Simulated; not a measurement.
Crystal: EuFe2As2.

```
Eu As Fe
1.0
    -1.95310    1.95310    6.06235
     1.95310   -1.95310    6.06235
     1.95310    1.95310   -6.06235
Eu As Fe
1 2 2
Direct
  0.00000 0.00000 0.00000
  0.63750 0.63750 0.00000
  0.36250 0.36250 0.00000
  0.75000 0.25000 0.50000
  0.25000 0.75000 0.50000
```

- Program: an electronic-structure code
- Task: relaxation of cell and atoms
- Functional: revPBE
- Dispersion: D4
- Potentials or basis: built-in PAW
- Cutoff: 420 eV (not typed: the program's choice for these potentials)
- k mesh: 10 × 10 × 10
- Occupations: fermi-dirac, width 0.05 eV
- Spin: collinear spin, ferromagnetic start
- Starting moments: [7.0, 0.0, 0.0, 3.0, 3.0] μB

At the start: volume 18.50 Å³/atom.

Task: How do energy, volume and symmetry change on relaxing?

Result: It ends after 8 steps and the volume is 17.24 Å³/atom (-6.8 %); space group I4/mmm (No. 139, to 0.05 Å); moment 11.46 μB per cell.

The path:
| step | energy change (eV) | largest force (eV/Å) | volume (Å³) |
| --- | --- | --- | --- |
| 1 | 0.0000 | 0.5983 | 92.50 |
| 2 | -0.1613 | 0.0046 | 83.56 |
| 3 | -0.1756 | 0.1702 | 85.93 |
| 4 | -0.1780 | 0.0932 | 86.51 |
| 5 | -0.1796 | 0.0027 | 86.16 |
| 6 | -0.1798 | 0.0015 | 86.14 |
| 7 | -0.1799 | 0.0001 | 86.18 |
| 8 | -0.1773 | 0.0001 | 86.18 |

Final structure:
```xyz
5
Lattice="-1.9081 1.9081 5.9172 1.9081 -1.9081 5.9172 1.9081 1.9081 -5.9172" Properties=species:S:1:pos:R:3 pbc="T T T"
Eu    0.0000    0.0000    0.0000
As    0.0000    0.0000    7.4179
As    0.0000    0.0000    4.4164
Fe    0.0000    1.9081    2.9586
Fe    1.9081    0.0000    2.9586
```

Caveat: the plane-wave basis is chosen anew once the cell has moved, so the energies of steps on either side of that aren't comparable; without U or exact exchange the f levels are misplaced, which can close gaps and shift moments and volumes; only a ferromagnetic start was run, and an antiferromagnetic order may lie lower in energy; the PAW data sets come from PBE, with cores solved anew for the run's functional, which leaves a small shift of forces and pressure.

Timing: the revPBE+D4 cell relaxation behind this (5 atoms in its input) took 1.9 min on 2 threads of AMD EPYC 9R45 (Zen 5), with a peak memory of 1.4 GiB. Command: `dft run input.yaml --threads 2 --pin off --max-ram 5632MiB --backend cpu --events-out ev --progress --plain --runs-dir out`. The host was shared, and the program was a development build.
